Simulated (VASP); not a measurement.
# BaO2 (I4/mmm) in VASP: a series of runs

One crystal, BaO2, is run at these levels: RPBE, revPBE, BLYP+D3; tasks: relaxation of cell and atoms.

Program: VASP 6.6.1. These are calculated values, not measurements. Logs are shortened: lines on timing, memory, paths and dates and some standing lists are left out, and cuts for length are marked.

**1. Starting point**

It takes space group I4/mmm (No. 139, tetragonal). The conventional cell has a = 3.802 Å, b = 3.802 Å, c = 6.779 Å, α = 90.00°, β = 90.00°, γ = 90.00°. Around Ba (site symmetry 4/mmm) lie 10 O at 2.65 to 2.79 Å. O (site symmetry 4mm) is surrounded by 1 O at 1.48 Å.

**2. Relaxation of cell and atoms, RPBE**

The input, INCAR:

```
PREC     = Accurate       # precision mode
ENCUT    = 600            # plane-wave cutoff, eV
EDIFF    = 1E-6           # SCF threshold, eV
ISMEAR   = -1             # smearing method
SIGMA    = 0.05           # smearing width, eV
LREAL    = F              # projectors in reciprocal space
LASPH    = T              # aspherical terms in the spheres
NELM     = 100            # most SCF steps
ALGO     = Normal         # electronic algorithm
ISIF     = 3              # what is computed and relaxed
LWAVE    = F              # write WAVECAR
LCHARG   = F              # write CHGCAR
GGA      = RP             # functional
IBRION   = 2              # ionic algorithm
NSW      = 60             # ionic steps
EDIFFG   = -0.01          # ionic threshold
```

The input, KPOINTS:

```
Automatic mesh
0
Gamma
  10 10 10
```

The input, POSCAR:

```
BaO2
1.0
   -1.9008000000      1.9008000000      3.3893000000
    1.9008000000     -1.9008000000      3.3893000000
    1.9008000000      1.9008000000     -3.3893000000
Ba O
1 2
Direct
    0.0000000000      0.0000000000      0.0000000000
    0.6093000000      0.6093000000      0.0000000000
    0.3907000000      0.3907000000      0.0000000000
```

Potentials or basis: VASP PAW PBE potentials, release 64 (Ba_sv, O).

Run with:

```bash
cat potpaw_PBE.64/Ba_sv/POTCAR potpaw_PBE.64/O/POTCAR > POTCAR
mpirun -np 1 vasp_std > vasp.out
```

OUTCAR:

```text
PREC = Accurate
   ENCUT = 600
   EDIFF = 1E-6
   ISMEAR = -1
   LREAL = F
   LASPH = T
   NELM = 100
   ISIF = 3
   GGA = RP
   IBRION = 2
   NSW = 60
   EDIFFG = -0.01

 ion  position               nearest neighbor table
   1  0.000  0.000  0.000-   2 2.65   3 2.65   2 2.79   2 2.79   2 2.79   3 2.79   3 2.79   3 2.79
                             2 2.79   3 2.79
   2  0.609  0.609  0.000-   3 1.48   1 2.65   1 2.79   1 2.79   1 2.79   1 2.79
   3  0.391  0.391  0.000-   2 1.48   1 2.65   1 2.79   1 2.79   1 2.79   1 2.79

  LATTYP: Found a body centered tetragonal cell.
 ALAT       =     3.8016000000
 C/A-ratio  =     1.7830913300

  Lattice vectors:

 A1 = (  -1.9008000000,   1.9008000000,   3.3893000000)
 A2 = (   1.9008000000,  -1.9008000000,   3.3893000000)
 A3 = (   1.9008000000,   1.9008000000,  -3.3893000000)

Analysis of symmetry for initial positions (statically):
=====================================================================
 Subroutine PRICEL returns:
 Original cell was already a primitive cell.

 Routine SETGRP: Setting up the symmetry group for a
 body centered tetragonal supercell.

 Subroutine GETGRP returns: Found 16 space group operations
 (whereof 16 operations were pure point group operations)
 out of a pool of 16 trial point group operations.

The static configuration has the point symmetry D_4h.

Analysis of symmetry for dynamics (positions and initial velocities):
=====================================================================
 Subroutine PRICEL returns:
 Original cell was already a primitive cell.

 Routine SETGRP: Setting up the symmetry group for a
 body centered tetragonal supercell.

 Subroutine GETGRP returns: Found 16 space group operations
 (whereof 16 operations were pure point group operations)
 out of a pool of 16 trial point group operations.

The dynamic configuration has the point symmetry D_4h.

 Subroutine INISYM returns: Found 16 space group operations
 (whereof 16 operations are pure point group operations),
 and found     1 'primitive' translations

----------------------------------------------------------------------------------------

                                     Primitive cell

  volume of cell :      48.9827

  direct lattice vectors                    reciprocal lattice vectors
    -1.900800000  1.900800000  3.389300000     0.000000000  0.263047138  0.147523087
     1.900800000 -1.900800000  3.389300000     0.263047138  0.000000000  0.147523087
     1.900800000  1.900800000 -3.389300000     0.263047138  0.263047138  0.000000000

  length of vectors
     4.325902885  4.325902885  4.325902885     0.301590547  0.301590547  0.372004830

  position of ions in fractional coordinates (direct lattice)
     0.000000000  0.000000000  0.000000000
     0.609300000  0.609300000  0.000000000
     0.390700000  0.390700000  0.000000000

  ion indices of the primitive-cell ions
   primitive index   ion index
                 1           1
                 2           2
                 3           3

----------------------------------------------------------------------------------------

 KPOINTS: Automatic mesh

Automatic generation of k-mesh.
 Grid dimensions read from file:
 generate k-points for:   10   10   10

 Generating k-lattice:

  Cartesian coordinates                     Fractional coordinates (reciprocal lattice)
     0.000000000  0.026304714  0.014752309     0.100000000  0.000000000 -0.000000000
     0.026304714  0.000000000  0.014752309     0.000000000  0.100000000 -0.000000000
     0.026304714  0.026304714  0.000000000     0.000000000  0.000000000  0.100000000

  Length of vectors
     0.030159055  0.030159055  0.037200483

  Shift w.r.t. Gamma in fractional coordinates (k-lattice)
     0.000000000  0.000000000  0.000000000

 Subroutine IBZKPT returns following result:
 ===========================================

 Found    102 irreducible k-points:

 Following reciprocal coordinates:
            Coordinates               Weight
  0.000000  0.000000  0.000000      1.000000
  0.100000  0.000000  0.000000      8.000000
  0.200000  0.000000  0.000000      8.000000
  0.300000  0.000000 -0.000000      8.000000
  0.400000 -0.000000  0.000000      8.000000
  0.500000  0.000000  0.000000      4.000000
[... 16 lines left out ...]
  0.300000  0.300000 -0.000000      8.000000
  0.400000  0.300000 -0.000000     16.000000
 [... further k-points ...]
   k-points           NKPTS =    102   k-points in BZ     NKDIM =    102   number of bands    NBANDS=     15
   number of dos      NEDOS =    301   number of ions     NIONS =      3
   total plane-waves  NPLWV =  46656
   dimension x,y,z NGX =    36 NGY =   36 NGZ =   36
   dimension x,y,z NGXF=    72 NGYF=   72 NGZF=   72
   ions per type =               1   2
   NGX,Y,Z   is equivalent  to a cutoff of  13.83, 13.83, 13.83 a.u.
   NGXF,Y,Z  is equivalent  to a cutoff of  27.67, 27.67, 27.67 a.u.
 SYSTEM =  unknown system
[... 16 lines left out ...]
   ISYM   =      2    0-nonsym 1-usesym 2-fastsym
   POTIM  = 0.5000    time-step for ionic-motion
   TEBEG  =    0.0;   TEEND  =   0.0 temperature during run
   PSTRESS=    0.0 pullay stress
   NELECT =      22.0000    total number of electrons
   NUPDOWN=      -1.0000    fix difference up-down
   EMIN   =  10.00;   EMAX   =-10.00  energy-range for DOS
   EFERMI =   0.00;   METHOD = LEGACY
   ISMEAR =    -1;   SIGMA  =   0.05  broadening in eV -4-tet -1-fermi 0-gaus
   EFERMI_NEDOS =   21; number of points for ismear=-14 and -15
   IALGO  =     38    algorithm
   IMIX   =      4    mixing-type and parameters
     AMIX     =   0.40;   BMIX     =  1.00
     AMIX_MAG =   1.60;   BMIX_MAG =  1.00
  volume/ion in A,a.u.               =      16.33       110.18
  Fermi-wavevector in a.u.,A,eV,Ry     =   1.253723  2.369192 21.385913  1.571820
  Thomas-Fermi vector in A             =   2.387562
   LORBIT       =      0    0 simple, 1 ext, 2 COOP (PROOUT), +10 PAW based schemes
   GGA     = RP    functional components
   LHFCALC =     F    Hartree Fock is set to
   AEXX    =    0.0000 exact exchange contribution
   IVDW    =     0    specifies the selected vdW correction
   LEPSILON=     F    determine dielectric tensor
   LRPA    =     F    only Hartree local field effects (RPA)
 conjugate gradient relaxation of ions
 non-spin polarized calculation
  energy-cutoff  :      600.00
  volume of cell :       48.98
 maximum number of plane-waves:      1661
   NGX = 17   NGY = 17   NGZ = 17

--------------------------------------- Ionic step        1  -------------------------------------------

 number of electron      21.9999998 magnetization

 Free energy of the ion-electron system (eV)
  ---------------------------------------------------
  ext. energy  EPLUGINS =         0.00000000
  ---------------------------------------------------
  free energy    TOTEN  =       -16.23889263 eV

  energy without entropy =      -16.23889263  energy(sigma->0) =      -16.23889263

------------------------ aborting loop because EDIFF is reached ----------------------------------------

  FORCE on cell =-STRESS in cart. coord.  units (eV):
  Direction    XX          YY          ZZ          XY          YZ          ZX
  --------------------------------------------------------------------------------------
  -------------------------------------------------------------------------------------
  Total        2.2492107      2.2492107      3.2018606      0.0000000      0.0000000      0.0000000
  in kB       73.5695103     73.5695103    104.7297706      0.0000000      0.0000000      0.0000000
  external PRESSURE =      83.9562638 kB  Pullay stress =       0.0000000 kB
[... 92 lines left out ...]
  FREE ENERGIE OF THE ION-ELECTRON SYSTEM (eV)
  ---------------------------------------------------
  free  energy   TOTEN  =       -16.3373399048 eV

  energy  without entropy=      -16.3373399048  energy(sigma->0) =      -16.33733990

[... ionic steps 4 to 7 ...]

--------------------------------------- Ionic step        8  -------------------------------------------

 number of electron      21.9999996 magnetization

------------------------ aborting loop because EDIFF is reached ----------------------------------------
[... 69 lines left out ...]
--------------------------------------- Ionic step       10  -------------------------------------------

 number of electron      21.9999996 magnetization

 Free energy of the ion-electron system (eV)
  ---------------------------------------------------
  ext. energy  EPLUGINS =         0.00000000
  ---------------------------------------------------
  free energy    TOTEN  =       -16.37081576 eV

  energy without entropy =      -16.37081576  energy(sigma->0) =      -16.37081576

 E-fermi :   3.1139     XC(G=0):  -9.1370

 val. band max:        2.0765719227   @ k =   0.5000   0.5000   0.5000
 cond. band min:       4.5398080624   @ k =   0.5000   0.5000   0.5000
 fundamental gap:      2.4632361397
 Fermi energy:         3.1139368591

 k-point     1 :       0.0000    0.0000    0.0000
  band No.  band energies     occupation
      1     -24.5418      2.00000
      2     -18.1766      2.00000
      3     -12.3134      2.00000
      4      -9.4621      2.00000
      5      -9.3771      2.00000
      6      -9.3771      2.00000
      7      -3.6864      2.00000
      8      -1.1609      2.00000
      9      -1.1609      2.00000
     10       1.1952      2.00000
     11       1.1952      2.00000
     12       5.4171      0.00000
     13       6.5481      0.00000
     14       6.7587      0.00000
[... 401 lines left out ...]
      2     -18.3445      2.00000
      3     -12.5396      2.00000
      4     -10.0558      2.00000
      5      -9.7327      2.00000
      6      -9.4721      2.00000
      7      -2.8754      2.00000
      8      -1.6543      2.00000
      9      -1.2445      2.00000
     10       1.0919      2.00000
     11       1.6304      2.00000
     12       5.5657      0.00000
     13       7.6924      0.00000
     14       8.4868      0.00000
     15       8.9624      0.00000

 [... further k-points ...]
[... 5 lines left out ...]
  --------------------------------------------------------------------------------------
  -------------------------------------------------------------------------------------
  Total       -0.0207064     -0.0207064     -0.0285638      0.0000000      0.0000000      0.0000000
  in kB       -0.6048702     -0.6048702     -0.8343987      0.0000000      0.0000000      0.0000000
  external PRESSURE =      -0.6813797 kB  Pullay stress =       0.0000000 kB
[... 18 lines left out ...]
  FREE ENERGIE OF THE ION-ELECTRON SYSTEM (eV)
  ---------------------------------------------------
  free  energy   TOTEN  =       -16.3708157616 eV

  energy  without entropy=      -16.3708157615  energy(sigma->0) =      -16.37081576

 reached required accuracy - stopping structural energy minimisation
```

Run time: 7.2 min. Hardware: 1 thread of Intel Xeon 6975P-C (Granite Rapids), shared host; peak memory 0.24 GiB.

What came out:

```yaml
Free_energy: -16.3708 eV
Relaxed_volume: 18.28 Å³/atom
Relaxed_cell: a = 4.531 Å, b = 4.531 Å, c = 4.531 Å, α = 128.90°, β = 128.90°, γ = 75.17°
Space_group_after_relaxing_to_0.05_Å: I4/mmm (No. 139)
Energy_gained_by_relaxing: 44.0 meV/atom
Ionic_steps: 10
Pressure_after_relaxing: -0.1 GPa
Largest_force_after_relaxing: 0.008 eV/Å
Band_gap_on_the_k_mesh: 2.46 eV, direct
```

Forces in eV/Å, atoms in the order of the input:
```
Ba   0.000  0.000  0.000
O    0.000  0.000  0.008
O    0.000  0.000 -0.008
```

Step by step:
| step | energy change (eV) | largest force (eV/Å) | pressure (GPa) | volume (Å³) |
| --- | --- | --- | --- | --- |
| 1 | 0.0000 | 0.4259 | 8.40 | 48.98 |
| 2 | -0.0633 | 1.4630 | -2.37 | 55.30 |
| 3 | -0.0984 | 0.8669 | 1.08 | 52.74 |
| 4 | -0.1234 | 0.3256 | -0.22 | 55.09 |
| 5 | -0.1276 | 0.0259 | 0.07 | 54.45 |
| 6 | -0.1295 | 0.0518 | -0.10 | 54.61 |
| 7 | -0.1313 | 0.1229 | -0.43 | 55.04 |
| 8 | -0.1317 | 0.0864 | -0.03 | 54.92 |
| 9 | -0.1318 | 0.0184 | -0.19 | 54.96 |
| 10 | -0.1319 | 0.0077 | -0.07 | 54.85 |

Final structure:
```cif
data_structure
_symmetry_space_group_name_H-M 'P 1'
_symmetry_Int_Tables_number 1
_cell_length_a 4.5310
_cell_length_b 4.5310
_cell_length_c 4.5310
_cell_angle_alpha 128.901
_cell_angle_beta 128.901
_cell_angle_gamma 75.170
_cell_volume 54.85
loop_
_atom_site_label
_atom_site_type_symbol
_atom_site_fract_x
_atom_site_fract_y
_atom_site_fract_z
_atom_site_occupancy
Ba1 Ba 0.00000 0.00000 0.00000 1
O1 O 0.60570 0.60570 0.00000 1
O2 O 0.39430 0.39430 0.00000 1
```

Caveat: the PAW data sets were made with another functional, which shifts forces and pressure a little; spin-orbit coupling is left out, which moves the levels of the heavy elements; the volume moved by +12 % from the deposited cell, more than functionals usually miss. A k mesh can miss the band edges.

**3. Relaxation of cell and atoms, revPBE**

The input, INCAR:

```
  ALGO = Normal
  EDIFF = 1E-6
  EDIFFG = -0.02
  ENCUT = 600
  GGA = RE
  IBRION = 2
  ISIF = 3
  ISMEAR = -1
  LASPH = T
  LCHARG = F
  LREAL = F
  LWAVE = F
  NELM = 80
  NSW = 40
  PREC = Accurate
  SIGMA = 0.05
```

The input, KPOINTS:

```
k-points
0
Gamma
  10 10 10
```

POSCAR is that of step 2.

Potentials or basis: VASP PAW PBE potentials, release 64 (Ba_sv, O).

Run with:

```bash
cat potpaw_PBE.64/Ba_sv/POTCAR potpaw_PBE.64/O/POTCAR > POTCAR
mpirun -np 1 vasp_std > vasp.out
```

It took 8.8 min on 1 thread of Intel Xeon 6975P-C (Granite Rapids), shared host; peak memory 0.24 GiB.

Results (log left out):

```yaml
Free_energy: -16.4673 eV
Relaxed_volume: 17.98 Å³/atom
Relaxed_cell: a = 4.497 Å, b = 4.497 Å, c = 4.497 Å, α = 128.68°, β = 128.68°, γ = 75.53°
Space_group_after_relaxing_to_0.05_Å: I4/mmm (No. 139)
Energy_gained_by_relaxing: 34.7 meV/atom
Ionic_steps: 10
Pressure_after_relaxing: 0.1 GPa
Band_gap_on_the_k_mesh: 2.41 eV, direct
```

Forces in eV/Å, atoms in the order of the input:
```
Ba   0.000  0.000  0.000
O    0.000  0.000  0.003
O    0.000  0.000 -0.003
```

The path:
```tsv
step	energy change (eV)	largest force (eV/Å)	pressure (GPa)	volume (Å³)
1	0.0000	0.3853	7.49	48.98
2	-0.0473	1.3582	-2.30	54.59
3	-0.0779	0.7791	0.99	52.27
4	-0.0972	0.3048	-0.24	54.38
5	-0.1009	0.0256	0.04	53.78
6	-0.1024	0.0445	-0.06	53.91
7	-0.1037	0.0825	-0.29	54.16
8	-0.1034	0.1714	0.26	53.94
9	-0.1040	0.0235	-0.11	54.07
10	-0.1040	0.0028	0.07	53.93
```

Final structure:
```
Ba O
1.0
    -1.94753    1.94753    3.55501
     1.94753   -1.94753    3.55501
     1.94753    1.94753   -3.55501
Ba O
1 2
Direct
  0.00000 0.00000 0.00000
  0.60645 0.60645 0.00000
  0.39355 0.39355 0.00000
```

Levels at points of the mesh, in eV from the valence-band top:
```
           k point  band 8  band 9  band 10  band 11  band 12  band 13  band 14  band 15
(0.00, 0.00, 0.00)   -3.27   -3.27    -0.93    -0.93     3.33     4.47     4.73     6.47
(0.50, 0.00, 0.00)   -4.38   -4.21    -0.39    -0.24     2.91     4.87     5.75     6.81
(0.50, 0.50, 0.00)   -3.19   -3.03    -1.90    -0.25     4.44     5.98     6.19     7.40
(0.50, 0.50, 0.50)   -3.33   -3.33     0.00     0.00     2.41     3.86     5.53     7.53
```

Caveat: the PAW data sets were made with another functional, which shifts forces and pressure a little; spin-orbit coupling is left out, which moves the levels of the heavy elements; the volume moved by +10 % from the deposited cell, more than functionals usually miss. Zero-point motion and thermal expansion aren't in these numbers.

**4. Relaxation of cell and atoms, BLYP+D3**

The input, INCAR:

```
AGGAC = 1.0
AGGAX = 1.0
ALDAC = 0.0
ALDAX = 1.0
ALGO = Normal
EDIFF = 1E-6
EDIFFG = -0.005
ENCUT = 600
GGA = B5
IBRION = 2
ISIF = 3
ISMEAR = -1
IVDW = 11
LASPH = T
LCHARG = F
LREAL = F
LWAVE = F
NELM = 80
NSW = 60
PREC = Accurate
SIGMA = 0.05
VDW_S6 = 1.0
VDW_S8 = 1.682
VDW_SR = 1.094
VDW_SR8 = 1.0
```

KPOINTS is that of step 3.

POSCAR is that of step 3.

Run with:

```bash
cat potpaw_PBE.64/Ba_sv/POTCAR potpaw_PBE.64/O/POTCAR > POTCAR
mpirun -np 1 vasp_std > vasp.out
```

Wall time 6.7 min (1 thread of Intel Xeon Platinum 8488C (Sapphire Rapids), shared host); peak memory 0.28 GiB.

The run converged. Its results:

```yaml
Free_energy: -17.1106 eV
Relaxed_volume: 17.51 Å³/atom
Relaxed_cell: a = 4.435 Å, b = 4.435 Å, c = 4.435 Å, α = 128.08°, β = 128.08°, γ = 76.49°
Space_group_after_relaxing_to_0.05_Å: I4/mmm (No. 139)
Energy_gained_by_relaxing: 23.3 meV/atom
Ionic_steps: 10
Pressure_after_relaxing: 0.0 GPa
Band_gap_on_the_k_mesh: 2.50 eV, direct
Dispersion_energy_per_atom: -0.192 eV
```

The path:
| step | energy change (eV) | largest force (eV/Å) | pressure (GPa) | volume (Å³) |
| --- | --- | --- | --- | --- |
| 1 | 0.0000 | 0.8123 | 6.37 | 48.98 |
| 2 | 0.0158 | 1.5503 | -3.08 | 53.73 |
| 3 | -0.0548 | 0.4912 | 1.44 | 51.07 |
| 4 | -0.0693 | 0.0027 | -0.31 | 52.78 |
| 5 | -0.0696 | 0.0583 | -0.13 | 52.57 |
| 6 | -0.0698 | 0.0271 | 0.13 | 52.45 |
| 7 | -0.0698 | 0.0157 | 0.09 | 52.47 |
| 8 | -0.0699 | 0.0081 | 0.07 | 52.47 |
| 9 | -0.0699 | 0.0132 | 0.07 | 52.47 |
| 10 | -0.0699 | 0.0009 | 0.02 | 52.52 |

Final structure:
```cif
data_structure
_symmetry_space_group_name_H-M 'P 1'
_symmetry_Int_Tables_number 1
_cell_length_a 4.4353
_cell_length_b 4.4353
_cell_length_c 4.4353
_cell_angle_alpha 128.082
_cell_angle_beta 128.082
_cell_angle_gamma 76.492
_cell_volume 52.52
loop_
_atom_site_label
_atom_site_type_symbol
_atom_site_fract_x
_atom_site_fract_y
_atom_site_fract_z
_atom_site_occupancy
Ba1 Ba 0.00000 0.00000 0.00000 1
O1 O 0.60960 0.60960 0.00000 1
O2 O 0.39040 0.39040 0.00000 1
```

Levels at points of the mesh, in eV from the valence-band top:
| k point | band 7 | band 8 | band 9 | band 10 | band 11 | band 12 | band 13 | band 14 | band 15 |
| --- | --- | --- | --- | --- | --- | --- | --- | --- | --- |
| (0.00, 0.00, 0.00) | -5.77 | -3.14 | -3.14 | -1.02 | -1.02 | 3.51 | 4.57 | 4.65 | 7.09 |
| (0.50, 0.00, 0.00) | -4.63 | -4.27 | -4.09 | -0.41 | -0.28 | 2.85 | 5.01 | 5.91 | 7.04 |
| (0.50, 0.50, 0.00) | -5.24 | -3.03 | -2.88 | -1.99 | -0.22 | 4.31 | 6.20 | 6.45 | 7.66 |
| (0.50, 0.50, 0.50) | -4.88 | -3.19 | -3.19 | 0.00 | 0.00 | 2.50 | 3.85 | 5.81 | 7.84 |

Caveat: the PAW data sets were made with another functional, which shifts forces and pressure a little; spin-orbit coupling is left out, which moves the levels of the heavy elements. Zero-point motion and thermal expansion aren't in these numbers.

**5. Summary**

```tsv
level	gap on the mesh (eV)	pressure (GPa)	relaxed volume (Å³/atom)
RPBE	2.46	-0.1	18.28
revPBE	2.41	0.1	17.98
BLYP+D3	2.50	0.0	17.51
```

Alike in all rows: task relaxation of cell and atoms; potentials or basis VASP PAW PBE potentials, release 64 (Ba_sv, O); no spin polarisation; cell relaxed; k mesh 10 × 10 × 10; cutoff (eV) 600; smearing fermi-dirac 0.05 eV.

Caveats: the PAW data sets were made with another functional, which shifts forces and pressure a little; spin-orbit coupling is left out, which moves the levels of the heavy elements; the volume moved by +12 % from the deposited cell, more than functionals usually miss (some runs); the volume moved by +10 % from the deposited cell, more than functionals usually miss (some runs).

Total energies depend on the potentials used, so only differences within one code and one set of settings carry meaning.
